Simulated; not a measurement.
# CsLuS2 (P6_3/mmc): the equilibrium volume, part 2 of 2

Aim: the volume at which the pressure of CsLuS2 (P6_3/mmc) vanishes.

DFT PBE, scalar-relativistic, plane waves, PAW. The steps go on from the part before.

## (3) Full relaxation

input.yaml

```yaml
crystal:
  lattice:
    - [4.00246545, 0.0, 0.0]
    - [-2.00123273, 3.46623676, 0.0]
    - [0.0, 0.0, 16.1099214]
  atoms:
    - { symbol: Cs, position: [0.3333333333, 0.6666666667, 0.25] }
    - { symbol: Cs, position: [0.6666666667, 0.3333333333, 0.75] }
    - { symbol: Lu, position: [0.0, 0.0, 0.5] }
    - { symbol: Lu, position: [0.0, 0.0, 0.0] }
    - { symbol: S, position: [0.3333333333, 0.6666666667, 0.91088196] }
    - { symbol: S, position: [0.6666666667, 0.3333333333, 0.08911804] }
    - { symbol: S, position: [0.6666666667, 0.3333333333, 0.41088196] }
    - { symbol: S, position: [0.3333333333, 0.6666666667, 0.58911804] }
basis:
  ecutwfc: 420
kpoints:
  mp_grid: { grid: [9, 9, 2] }
hamiltonian:
  xc: pbe
scf:
  occupations: { method: gaussian, width: 0.02 }
output:
  forces: true
  stress: true
  eigenvalues: true
relax:
  adjacent_minimum: "off"
  f_tol: 0.005
  max_steps: 80
  cell: { stress_tol: 0.05 }
```

The run is started by

```bash
dft run input.yaml --threads 8 --pin off --max-ram 14336MiB --backend cpu --events-out ev --progress --plain --runs-dir out
```

Output:

```text
Warning: RAYON_NUM_THREADS=8 ignored (pool sized by the plan → 8); use --threads N
Engine: dft, aarch64-unknown-linux-gnu
Pseudopotentials: kind: paw
Pseudopotential: Cs, paw, valence charge 9, recommended cutoff 420 eV (normal), Cs.paw
Pseudopotential: Lu, paw, valence charge 25, recommended cutoff 420 eV (normal), Lu.paw
Pseudopotential: S, paw, valence charge 6, recommended cutoff 420 eV (normal), S.paw
Functional definition: PBE
  parameter kappa = 0.804
  parameter beta = 0.06672455060314922
  exchange = pbe_x(kappa = kappa, mu = beta*pi^2/3)
  correlation = pbe_c(beta = beta)
Crystal: 8 atoms, lattice volume = 223.501 Å³
Basis set: ecut = 420 eV, 4385 PW (Γ), exchange–correlation on 54×54×216 points (8 copies of the dense FFT grid, shifted against one another)
Bands: 56, of which v1, the nominal top of the filled ones, is band 46 counted from 1 (45 counted from 0)
Symmetry: 24 space group operations
Space group: P63/mmc (ITA 194), of the structure as read, at distance tolerance 6.1e-5 Å
k-points: 24 of 162
Non-local potential: Cs, projectors of the file, l = 0: 3, l = 1: 2, l = 2: 2, l = 3: 2
Non-local potential: Lu, projectors of the file, l = 0: 3, l = 1: 2, l = 2: 2, l = 3: 3
Non-local potential: S, projectors of the file, l = 0: 2, l = 1: 2, l = 2: 2
PAW form: soft (Blöchl's): semilocal exchange-correlation on the pseudo side does not see the compensation charge
PAW one-centre angular grid: Cs, 194 points (default); XC on 64 Gauss nodes
PAW one-centre angular grid: Lu, 590 points (default); XC on 64 Gauss nodes
PAW one-centre angular grid: S, 110 points (default); XC on 64 Gauss nodes
Initial density: superposition of atomic densities (neutral atoms: chi_scale 0, normalization atom), corrected by the library's trained network
Initial wavefunctions: pseudopotential atomic-orbital guess
Functional: x = pbe(κ = 0.804, μ = 0.2195149727645171), c = pbe(β = 0.06672455060314922)
SCF iter   1: F=—  HF=-44429.011186 eV  |F-HF|=—  |Δ(HF+E_count)|=         —  Δρ=6.20e-4  dr2=7.85e-4  ethr=1.77e-3  ⟨swp⟩=9.9  Hψ=6689  notcnv=0  defer=2
preconditioner: auto → Resta (q_TF=auto, 2.353 Å⁻¹)  ε∞=5.8  [insulator: Δε(μ)=2.163 eV  Ē_g=9.872 eV  σ=0.020 eV  W_gap=1.00  n_scr=54 (ndim 8)  ℏωp=21.7 eV  f_vac=0.024  D(μ)=0.00/eV (n_scr^D=0)  ε∞_Penn≈5.8]
SCF iter   2: F=—  HF=-44429.008017 eV  |F-HF|=—  |Δ(HF+E_count)|=   3.17e-3  Δρ=7.33e-4  dr2=7.77e-4  ethr=8.53e-7  ⟨swp⟩=3.9  Hψ=4339  notcnv=0  defer=76
SCF iter   3: F=—  HF=-44429.006534 eV  |F-HF|=—  |Δ(HF+E_count)|=   1.48e-3  Δρ=3.02e-4  dr2=1.93e-4  ethr=8.44e-7  ⟨swp⟩=3.0  Hψ=2635  notcnv=0  defer=76
SCF iter   4: F=—  HF=-44429.006553 eV  |F-HF|=—  |Δ(HF+E_count)|=   1.90e-5  Δρ=9.32e-5  dr2=2.56e-5  ethr=2.10e-7  ⟨swp⟩=2.9  Hψ=2861  notcnv=0  defer=76
SCF iter   5: F=—  HF=-44429.006675 eV  |F-HF|=—  |Δ(HF+E_count)|=   1.22e-4  Δρ=3.70e-5  dr2=3.08e-6  ethr=2.79e-8  ⟨swp⟩=2.0  Hψ=2342  notcnv=0  defer=76
SCF iter   6: F=—  HF=-44429.006673 eV  |F-HF|=—  |Δ(HF+E_count)|=   1.32e-6  Δρ=1.74e-5  dr2=5.89e-7  ethr=3.35e-9  ⟨swp⟩=2.0  Hψ=2366  notcnv=0  defer=76
SCF iter   7: F=—  HF=-44429.006670 eV  |F-HF|=—  |Δ(HF+E_count)|=   3.27e-6  Δρ=7.03e-6  dr2=1.08e-7  ethr=6.40e-10  ⟨swp⟩=3.0  Hψ=2956  notcnv=0  defer=76
SCF iter   8: F=-44429.006670 eV  HF=-44429.006670 eV  |F-HF|=6.94e-9  |Δ(HF+E_count)|=   3.90e-7  Δρ=9.61e-7  dr2=3.35e-9  ethr=1.09e-10  ⟨swp⟩=13.7  Hψ=8689  notcnv=0
SCF 1 converged in 8 iterations: F = -44429.006670 eV  dr2 = 3.35e-9
relax step   1: F+E_penalty+E_count = -44429.00666961 eV  Δ(F+E_penalty+E_count) = +0.000e0 eV  max|allowed force component| = 1.103e-1 eV/Å  Δτ_max = 0.0000 Å  P = +0.501 GPa  Ω = 223.501 Å³  (8 SCF iters, dr2 threshold 1.00e-7 eV, accepted)
Crystal: 8 atoms, lattice volume = 226.045 Å³
Basis set: ecut = 420 eV, 4445 PW (Γ), exchange–correlation on 54×54×216 points (8 copies of the dense FFT grid, shifted against one another)
Initial density: handed on by an earlier stage of this run
Initial wavefunctions: those handed on with the density
iter 1 solved again at ethr=3.52e-6 eV; its pass at ethr=3.10e-3 eV (dr2=3.24e-3 eV) is discarded
SCF iter   1: F=—  HF=-44429.011540 eV  |F-HF|=—  |Δ(HF+E_count)|=         —  Δρ=7.37e-4  dr2=3.39e-3  ethr=3.52e-6  ⟨swp⟩=3.5  Hψ=8419  notcnv=0
preconditioner: auto → Resta (q_TF=auto, 2.349 Å⁻¹)  ε∞=5.8  [insulator: Δε(μ)=2.233 eV  Ē_g=9.872 eV  σ=0.020 eV  W_gap=1.00  n_scr=54 (ndim 8)  ℏωp=21.5 eV  f_vac=0.026  D(μ)=0.00/eV (n_scr^D=0)  ε∞_Penn≈5.8]
SCF iter   2: F=—  HF=-44429.010903 eV  |F-HF|=—  |Δ(HF+E_count)|=   6.36e-4  Δρ=4.08e-4  dr2=9.75e-4  ethr=3.52e-6  ⟨swp⟩=2.1  Hψ=1565  notcnv=0
SCF iter   3: F=—  HF=-44429.010700 eV  |F-HF|=—  |Δ(HF+E_count)|=   2.03e-4  Δρ=1.37e-4  dr2=3.90e-5  ethr=1.06e-6  ⟨swp⟩=3.6  Hψ=2647  notcnv=0
SCF iter   4: F=—  HF=-44429.010909 eV  |F-HF|=—  |Δ(HF+E_count)|=   2.08e-4  Δρ=7.98e-5  dr2=1.52e-5  ethr=4.23e-8  ⟨swp⟩=3.0  Hψ=3238  notcnv=0
SCF iter   5: F=—  HF=-44429.010893 eV  |F-HF|=—  |Δ(HF+E_count)|=   1.60e-5  Δρ=2.77e-5  dr2=2.19e-6  ethr=1.65e-8  ⟨swp⟩=3.0  Hψ=2962  notcnv=0
SCF iter   6: F=-44429.010893 eV  HF=-44429.010893 eV  |F-HF|=1.98e-7  |Δ(HF+E_count)|=   8.20e-7  Δρ=8.56e-6  dr2=4.10e-7  ethr=8.70e-10  ⟨swp⟩=11.5  Hψ=8785  notcnv=0
SCF 2 converged in 6 iterations: F = -44429.010893 eV  dr2 = 4.10e-7
relax step   2: F+E_penalty+E_count = -44429.01089316 eV  Δ(F+E_penalty+E_count) = -4.224e-3 eV  max|allowed force component| = 1.057e-1 eV/Å  Δτ_max = 0.0191 Å  P = -0.314 GPa  Ω = 226.045 Å³  energy of the carried Pulay correction = -2.686e-4 eV  (6 SCF iters, dr2 threshold 8.00e-7 eV, accepted)
Crystal: 8 atoms, lattice volume = 225.411 Å³
Basis set: ecut = 420 eV, 4409 PW (Γ), exchange–correlation on 54×54×216 points (8 copies of the dense FFT grid, shifted against one another)
iter 1 solved again at ethr=4.77e-7 eV; its pass at ethr=3.10e-3 eV (dr2=4.39e-4 eV) is discarded
SCF iter   1: F=—  HF=-44429.013691 eV  |F-HF|=—  |Δ(HF+E_count)|=         —  Δρ=3.58e-4  dr2=4.07e-4  ethr=4.77e-7  ⟨swp⟩=4.7  Hψ=7401  notcnv=0
preconditioner: auto → Resta (q_TF=auto, 2.350 Å⁻¹)  ε∞=5.8  [insulator: Δε(μ)=2.229 eV  Ē_g=9.870 eV  σ=0.020 eV  W_gap=1.00  n_scr=52 (ndim 8)  ℏωp=21.6 eV  f_vac=0.025  D(μ)=0.00/eV (n_scr^D=0)  ε∞_Penn≈5.8]
SCF iter   2: F=—  HF=-44429.013606 eV  |F-HF|=—  |Δ(HF+E_count)|=   8.45e-5  Δρ=2.10e-4  dr2=1.55e-4  ethr=4.43e-7  ⟨swp⟩=1.5  Hψ=1372  notcnv=0
SCF iter   3: F=—  HF=-44429.013585 eV  |F-HF|=—  |Δ(HF+E_count)|=   2.15e-5  Δρ=5.60e-5  dr2=6.87e-6  ethr=1.68e-7  ⟨swp⟩=2.0  Hψ=2356  notcnv=0
SCF iter   4: F=—  HF=-44429.013582 eV  |F-HF|=—  |Δ(HF+E_count)|=   2.47e-6  Δρ=2.62e-5  dr2=1.37e-6  ethr=7.47e-9  ⟨swp⟩=3.0  Hψ=3191  notcnv=0
SCF iter   5: F=-44429.013582 eV  HF=-44429.013582 eV  |F-HF|=1.18e-7  |Δ(HF+E_count)|=   2.34e-8  Δρ=1.07e-5  dr2=4.16e-7  ethr=7.58e-10  ⟨swp⟩=12.0  Hψ=9092  notcnv=0
SCF 3 converged in 5 iterations: F = -44429.013582 eV  dr2 = 4.16e-7
relax step   3: F+E_penalty+E_count = -44429.01358229 eV  Δ(F+E_penalty+E_count) = -2.689e-3 eV  max|allowed force component| = 2.158e-2 eV/Å  Δτ_max = 0.0134 Å  P = +0.006 GPa  Ω = 225.411 Å³  energy of the carried Pulay correction = -2.019e-4 eV  (5 SCF iters, dr2 threshold 6.98e-7 eV, accepted)
Crystal: 8 atoms, lattice volume = 225.196 Å³
iter 1 solved again at ethr=7.58e-8 eV; its pass at ethr=3.10e-3 eV (dr2=6.97e-5 eV) is discarded
SCF iter   1: F=—  HF=-44429.013854 eV  |F-HF|=—  |Δ(HF+E_count)|=         —  Δρ=1.35e-4  dr2=4.42e-5  ethr=7.58e-8  ⟨swp⟩=4.5  Hψ=7070  notcnv=0
preconditioner: auto → Resta (q_TF=auto, 2.350 Å⁻¹)  ε∞=5.8  [insulator: Δε(μ)=2.218 eV  Ē_g=9.872 eV  σ=0.020 eV  W_gap=1.00  n_scr=54 (ndim 8)  ℏωp=21.6 eV  f_vac=0.025  D(μ)=0.00/eV (n_scr^D=0)  ε∞_Penn≈5.8]
SCF iter   2: F=—  HF=-44429.014006 eV  |F-HF|=—  |Δ(HF+E_count)|=   1.53e-4  Δρ=7.47e-5  dr2=1.21e-5  ethr=4.80e-8  ⟨swp⟩=2.0  Hψ=1640  notcnv=0
SCF iter   3: F=—  HF=-44429.014009 eV  |F-HF|=—  |Δ(HF+E_count)|=   3.10e-6  Δρ=2.56e-5  dr2=1.56e-6  ethr=1.31e-8  ⟨swp⟩=2.2  Hψ=2314  notcnv=0
SCF iter   4: F=—  HF=-44429.014008 eV  |F-HF|=—  |Δ(HF+E_count)|=   1.19e-6  Δρ=1.66e-5  dr2=7.69e-7  ethr=1.70e-9  ⟨swp⟩=3.0  Hψ=2894  notcnv=0
SCF iter   5: F=—  HF=-44429.014008 eV  |F-HF|=—  |Δ(HF+E_count)|=   6.75e-9  Δρ=4.02e-6  dr2=6.17e-8  ethr=8.36e-10  ⟨swp⟩=2.0  Hψ=2421  notcnv=0
SCF iter   6: F=-44429.014008 eV  HF=-44429.014008 eV  |F-HF|=2.51e-9  |Δ(HF+E_count)|=   2.68e-8  Δρ=1.30e-6  dr2=5.99e-9  ethr=5.17e-11  ⟨swp⟩=9.7  Hψ=7880  notcnv=0
SCF 4 converged in 6 iterations: F = -44429.014008 eV  dr2 = 5.99e-9
relax step   4: F+E_penalty+E_count = -44429.01400824 eV  Δ(F+E_penalty+E_count) = -4.260e-4 eV  max|allowed force component| = 1.263e-3 eV/Å  Δτ_max = 0.0028 Å  P = +0.010 GPa  Ω = 225.196 Å³  energy of the carried Pulay correction = -1.793e-4 eV  (6 SCF iters, dr2 threshold 4.76e-8 eV, accepted)
Initial wavefunctions: pseudopotential atomic-orbital guess (no wavefunctions were taken with the density)
iter 1 solved again at ethr=1.00e-7 eV; its pass at ethr=3.10e-3 eV (dr2=9.21e-5 eV) is discarded
SCF iter   1: F=—  HF=-44429.013989 eV  |F-HF|=—  |Δ(HF+E_count)|=         —  Δρ=2.87e-5  dr2=5.66e-8  ethr=1.00e-7  ⟨swp⟩=4.2  Hψ=11356  notcnv=0
SCF iter   2: F=—  HF=-44429.014173 eV  |F-HF|=—  |Δ(HF+E_count)|=   1.84e-4  Δρ=1.49e-5  dr2=3.52e-8  ethr=6.16e-11  ⟨swp⟩=3.2  Hψ=3468  notcnv=0
SCF iter   3: F=—  HF=-44429.014180 eV  |F-HF|=—  |Δ(HF+E_count)|=   6.97e-6  Δρ=8.70e-6  dr2=6.95e-9  ethr=3.82e-11  ⟨swp⟩=2.1  Hψ=2418  notcnv=0
SCF iter   4: F=—  HF=-44429.014183 eV  |F-HF|=—  |Δ(HF+E_count)|=   3.16e-6  Δρ=3.56e-6  dr2=1.55e-9  ethr=7.55e-12  ⟨swp⟩=2.0  Hψ=2371  notcnv=0
SCF iter   5: F=—  HF=-44429.014184 eV  |F-HF|=—  |Δ(HF+E_count)|=   5.85e-7  Δρ=9.73e-7  dr2=2.76e-10  ethr=1.68e-12  ⟨swp⟩=2.0  Hψ=2136  notcnv=0
SCF iter   6: F=-44429.014184 eV  HF=-44429.014184 eV  |F-HF|=1.49e-9  |Δ(HF+E_count)|=   4.26e-8  Δρ=2.05e-7  dr2=3.85e-11  ethr=1.00e-12  ⟨swp⟩=5.3  Hψ=5976  notcnv=0
SCF 5 converged in 6 iterations: F = -44429.014184 eV  dr2 = 3.85e-11
relax step   5: F+E_penalty+E_count = -44429.01418391 eV  Δ(F+E_penalty+E_count) = -1.757e-4 eV  max|allowed force component| = 1.234e-3 eV/Å  Δτ_max = 0.0000 Å  P = +0.011 GPa  Ω = 225.196 Å³  stress off target by 1.34e-2 GPa  SCF on the basis re-selected at this cell (its energy is not comparable with the rows above)  (6 SCF iters)
basis re-selected at this cell: Δ(F+E_penalty+E_count) = -1.757e-4 eV, ΔP = +0.000 GPa vs the last step (what re-selecting the basis moved, of the pressure what is left beyond the Pulay correction that the steps carried, after the strain that the cell walked since its last selection, with what the two solves' SCF thresholds leave and, on support functions, any second-order correction that the steps lacked; it is no measure of the basis error at this ecutwfc). This SCF's stress stands 1.34e-2 GPa from its target on what of the cell is left free (relax.cell.stress_tol is 5.00e-2 GPa) and its largest allowed force component is 1.23e-3 eV/Å (relax.f_tol is 5.00e-3 eV/Å): within both
SCF converged after 6 iterations
Free energy (F): -44429.014184 eV
Harris-Foulkes:  -44429.014184 eV  (|F-HF|=1.49e-9)
Internal energy: -44429.014184 eV  (E = F + TS)
E sigma→0 (E₀):  -44429.014184 eV
Fermi energy:    8.431870 eV
--- Per-component energies (eV) ---
  E_band       = -261.690895
  E_kinetic    = 1551.013860
  E_local      = -19803.464614  (includes V_loc(G=0)·N_el)
  E_nonlocal   = 1325.049909
  E_hartree    = 8571.742523
  E_xc         = -1178.501114
  E_vxc        = -1125.878355  (∫ρ·V_xc dr)
  E_paw        = -27281.345447  (= ΣΔE_a)
  E_vpaw       = 648.103620  (= ΣTr[D̂ρ^β])
  E_aug_tail   = 0.000073  (compensation charges beyond the density's cutoff)
  E_ewald      = -7613.509373
  E_smearing   = -0.000000  (= −TS)
  E_closure    = -0.000000  (closes the sum)
  Σ components = -44429.014184   (vs F -44429.014184, Δ=0.00e0)
--- Forces (eV/Å), atoms counted from 1 ---
  atom   1  Cs    -0.00000000    -0.00000000     0.00000000
  atom   2  Cs     0.00000000     0.00000000     0.00000000
  atom   3  Lu    -0.00000000     0.00000000     0.00000000
  atom   4  Lu    -0.00000000    -0.00000000     0.00000000
  atom   5  S      0.00000000     0.00000000    -0.00123355
  atom   6  S     -0.00000000    -0.00000000     0.00123355
  atom   7  S      0.00000000    -0.00000000    -0.00123355
  atom   8  S      0.00000000     0.00000000     0.00123355
  max |Σ_I F_I| component: 4.63e-18 eV/Å
--- Stress (GPa, compression-positive) ---
        0.013436       0.000000       0.000000
       -0.000000       0.013436       0.000000
        0.000000       0.000000       0.005621
  P = ⅓ Tr σ = 0.0108 GPa (0.108 kbar)
--- Band table (eV; the first three rows and the last of 24) ---
  k-point 0: bands = ["-47.6648", "-47.6648", "-18.3978", "-18.3978", "-18.2868", "-18.2868", "-18.2868", "-18.2868", "-13.8629", "-13.8626", "-4.3609", "-4.2198", "-3.5771", "-3.3484", "-0.4946", "-0.3207", "-0.0703", "-0.0703", "-0.0700", "-0.0700", "3.5747", "3.5747", "3.5750", "3.5750", "3.5827", "3.6057", "3.6075", "3.6081", "3.6228", "3.6228", "3.6229", "3.6229", "3.6573", "3.6573", "4.3552", "4.8812", "5.7127", "5.7127", "5.7212", "5.7212", "6.5117", "7.2908", "7.3169", "7.3169", "7.3230", "7.3230", "10.2429", "10.6369", "10.8892", "11.1260", "11.1260", "11.1575", "11.1575", "11.1603", "12.4522", "12.7979"]
  k-point 1: bands = ["-47.6648", "-47.6648", "-18.3978", "-18.3978", "-18.2868", "-18.2868", "-18.2868", "-18.2868", "-13.8628", "-13.8628", "-4.2989", "-4.2989", "-3.4554", "-3.4554", "-0.4073", "-0.4073", "-0.0701", "-0.0701", "-0.0701", "-0.0701", "3.5749", "3.5749", "3.5749", "3.5749", "3.5922", "3.5922", "3.6075", "3.6075", "3.6228", "3.6228", "3.6228", "3.6228", "3.6573", "3.6573", "4.5895", "4.5895", "5.7170", "5.7170", "5.7170", "5.7170", "6.9164", "6.9164", "7.3200", "7.3200", "7.3200", "7.3200", "10.4648", "10.4648", "11.0258", "11.0258", "11.1443", "11.1443", "11.1443", "11.1443", "12.5795", "12.5795"]
  k-point 2: bands = ["-47.6645", "-47.6645", "-18.3953", "-18.3953", "-18.2992", "-18.2992", "-18.2895", "-18.2895", "-13.8415", "-13.8411", "-4.2718", "-4.1436", "-3.5615", "-3.3664", "-0.4702", "-0.3359", "-0.2630", "-0.2507", "-0.1122", "-0.1120", "3.5736", "3.5737", "3.5783", "3.5787", "3.5897", "3.6047", "3.6090", "3.6107", "3.6159", "3.6186", "3.6224", "3.6225", "3.6517", "3.6518", "4.5028", "4.8820", "5.4475", "5.6092", "5.7488", "5.7672", "6.7649", "6.8460", "6.9202", "7.1627", "7.1945", "7.2549", "10.5487", "10.6206", "10.9688", "11.1643", "11.3567", "11.4121", "11.5568", "11.5601", "11.8983", "12.6795"]
  k-point 23: bands = ["-47.6622", "-47.6622", "-18.3737", "-18.3737", "-18.3586", "-18.3586", "-18.3586", "-18.3586", "-13.6484", "-13.6484", "-3.4914", "-3.4914", "-3.3955", "-3.3955", "-1.1068", "-1.1068", "-0.9743", "-0.9743", "-0.4052", "-0.4052", "3.5881", "3.5881", "3.6020", "3.6020", "3.6037", "3.6037", "3.6046", "3.6046", "3.6314", "3.6314", "3.6330", "3.6330", "3.6337", "3.6337", "4.6399", "4.6399", "4.9799", "4.9799", "5.2886", "5.2886", "5.9852", "5.9852", "6.1008", "6.1008", "6.3172", "6.3172", "11.0925", "11.0925", "12.0496", "12.0496", "12.1403", "12.1403", "12.6389", "12.6389", "13.4173", "13.4173"]
--- Relaxed structure (4 steps of the walk, 4 accepted, 1 SCFs on fresh bases) ---
  F+E_penalty+E_count = -44429.01418391 eV   max|allowed force component| = 1.234e-3 eV/Å   (the final SCF, on the basis selected at the relaxed cell)
  cell:  # Å, volume = 225.1962 Å³
    - [4.025908709163283, 2.9036594585369867e-9, 0.0]
    - [-2.0129543570962847, 3.4865392140005906, 0.0]
    - [0.0, 0.0, 16.043627048193795]
  atoms:
    - { symbol: Cs, position: [0.3333333333333334, 0.6666666666666667, 0.25] }
    - { symbol: Cs, position: [0.6666666666666667, 0.3333333333333334, 0.7500000000000001] }
    - { symbol: Lu, position: [-1.4436413664572238e-35, -1.4816683176105844e-34, 0.5] }
    - { symbol: Lu, position: [-2.0927620132237024e-35, -1.8520853969892279e-34, 2.080255011244136e-89] }
    - { symbol: S, position: [0.3333333333333334, 0.6666666666666667, 0.9103494117580146] }
    - { symbol: S, position: [0.6666666666666667, 0.3333333333333334, 0.08965058824198549] }
    - { symbol: S, position: [0.6666666666666667, 0.3333333333333334, 0.4103494117580146] }
    - { symbol: S, position: [0.3333333333333334, 0.6666666666666667, 0.5896505882419856] }
```

Run time: 14 s. Hardware: 8 threads of Arm Neoverse V1, shared host; peak memory 1 GiB.

Step by step:

```csv
step,energy from step 1 (meV/atom),largest force component (eV/Å),pressure (GPa),volume (Å³/atom)
1,0.0,0.110,0.50,27.938
2,-0.5,0.106,-0.31,28.256
3,-0.9,0.022,0.01,28.176
4,-0.9,0.001,0.01,28.150
5,-0.9,0.001,0.01,28.150
```

Step 1 is the start. Step 5 repeats the geometry before it on a plane-wave basis chosen anew for the final cell, which leaves the energy as it was.

In short: volume 28.150 Å³/atom, pressure 0.01 GPa, gap on the mesh 2.22 eV.

## (4) The cell, before and after

How the cell compares, before and after:

| cell as typed | before | after | change |
| --- | --- | --- | --- |
| a (Å) | 4.002 | 4.026 | +0.6 % |
| b (Å) | 4.002 | 4.026 | +0.6 % |
| c (Å) | 16.110 | 16.044 | -0.4 % |
| volume (Å³/atom) | 27.938 | 28.150 | +0.8 % |
| shortest distance (Å) | 2.720 | 2.733 | +0.5 % |
| space group | P6_3/mmc | P6_3/mmc | same |

## (5) Results

What follows sums up all 2 parts. Changes of volume or cell count from the first structure of part 1.

| quantity | value |
| --- | --- |
| volume | 28.150 Å³/atom |
| pressure | 0.01 GPa |
| conventional cell | a = 4.026 Å, b = 4.026 Å, c = 16.044 Å, α = 90.00°, β = 90.00°, γ = 120.00° |
| gap on the mesh | 2.22 eV |

In words: From the first run shown, the volume went from 27.94 to 28.15 Å³/atom (+0.8 %) in 2 runs, where the pressure is zero within 0.01 GPa. Spin–orbit coupling is left out, though the cell holds Lu; it splits the 4f levels.

These are semilocal Kohn-Sham gaps, which aren't the measured quantity. Such gaps usually fall short of the measured ones.
